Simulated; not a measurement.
Runs of the program on Sn2Ir. The structure is cubic, space group Fm-3m (No. 225). The conventional cell has a = 6.338 Å, b = 6.338 Å, c = 6.338 Å, α = 90.00°, β = 90.00°, γ = 90.00°. Ir (site symmetry m-3m) is surrounded by 8 Sn at 2.74 Å. Sn (site symmetry -43m) has 4 Ir at 2.74 Å as nearest neighbours.

| task | level | cell | k mesh | cutoff (eV) | smearing | points for each segment of the path | mesh quality | gap on the mesh (eV) | pressure (GPa) | relaxed volume (Å³/atom) |
| --- | --- | --- | --- | --- | --- | --- | --- | --- | --- | --- |
| density of states | BLYP | as given | 7 × 7 × 7 | 420 | methfessel-paxton 0.2 eV | - | not flagged | none | 12.7 | - |
| relaxation of cell and atoms | PBEsol+D3(BJ) | relaxed | 7 × 7 × 7 | 420 | fermi-dirac 0.05 eV | - | not flagged | none | 0.0 | 20.66 |
| relaxation of cell and atoms | BLYP | relaxed | 7 × 7 × 7 | 420 | fermi-dirac 0.05 eV | - | not flagged | none | 0.0 | (a) |
| band structure | r2SCAN | as given | 4 × 4 × 4 | 500 | fermi-dirac 0.05 eV | 14 | coarse | none | 0.5 | - |

Alike in all rows: potentials or basis built-in PAW; no spin polarisation.

Question: Estimate the missing entries.

Answer: (a) 23.72.

Caveats: some runs use coarse meshes; the PAW data sets come from PBE, with cores solved anew for the run's functional, which leaves a small shift of forces and pressure; the potentials were made for another functional, which shifts forces and pressure (some runs); the plane-wave basis is chosen anew once the cell has moved, so the energies of steps on either side of that aren't comparable (some runs); the density of states is complete only up to the lowest level of the last band computed (some runs); pairwise dispersion overbinds metals, which lowers pressure and volume (some runs); the volume moved by +12 % from the deposited cell, more than functionals usually miss (some runs).

A k mesh can miss the band edges, and the runs leave out spin-orbit coupling on Ir, Sn.

A gap of «none» marks a metal or a gap under the smearing width.

Not every run made on this cell is shown here.

Time and hardware: 4 timed runs behind this (inputs of 3 atoms) took 2.2 to 8.5 s of wall time each, on 1 to 2 threads of various Arm Neoverse and Intel Xeon processors. Of these: PBEsol+D3(BJ) cell relaxation, 7.3 s on one thread; BLYP cell relaxation, 7.3 s on one thread; r2SCAN band structure, 8.5 s on 2 threads. Launch command of the longest: `dft run input.yaml --threads 2 --pin off --max-ram 5632MiB --backend cpu --events-out ev --progress --plain --runs-dir out`. Each time covers all that its run computed. The hosts were shared with other jobs. The program was a development build.
